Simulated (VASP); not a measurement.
AlRh:

```xyz
2
Lattice="2.9773 0.0000 0.0000 0.0000 2.9773 0.0000 0.0000 0.0000 2.9773" Properties=species:S:1:pos:R:3 pbc="T T T"
Rh    1.4887    1.4887    1.4887
Al    0.0000    0.0000    0.0000
```

The cell comes from a database or a generator and needn't be the stable form of this composition.

Base run:

- Program: VASP 6.6.1
- Functional: PBEsol
- Potentials or basis: VASP PAW PBE potentials, release 64 (Rh_pv, Al)
- Cutoff: 520 eV
- k mesh: 9 × 9 × 9
- Occupations: fermi-dirac, width 0.05 eV
- Spin: no spin polarisation

Its results: pressure -1.1 GPa.

Question: After a change of settings the same cell gave: pressure 5.0 GPa. Which change was it?
A. functional from PBEsol to PBE
B. functional from PBEsol to AM05
C. functional from PBEsol to SCAN; further incar settings from ALGO = Fast; EDIFF = 1e-07 to ALGO = Normal; EDIFF = 1e-07
D. functional from PBEsol to RPBE

Answer: A.

PBE binds less tightly than PBEsol, so the same cell stands under more pressure.

Caveats: the PAW data sets were made with another functional, which shifts forces and pressure a little (some runs).

Run times: 12 timed runs behind this (inputs of 2 atoms) needed 16 to 67 s of wall time each (median 17 s), on one MPI rank of AMD EPYC 9R45 (Zen 5). Of these: RPBE band structure, 16 s; SCAN band structure, 66 s. The times give a sense of scale, and aren't a controlled comparison. The hosts were shared, so the times are rough.
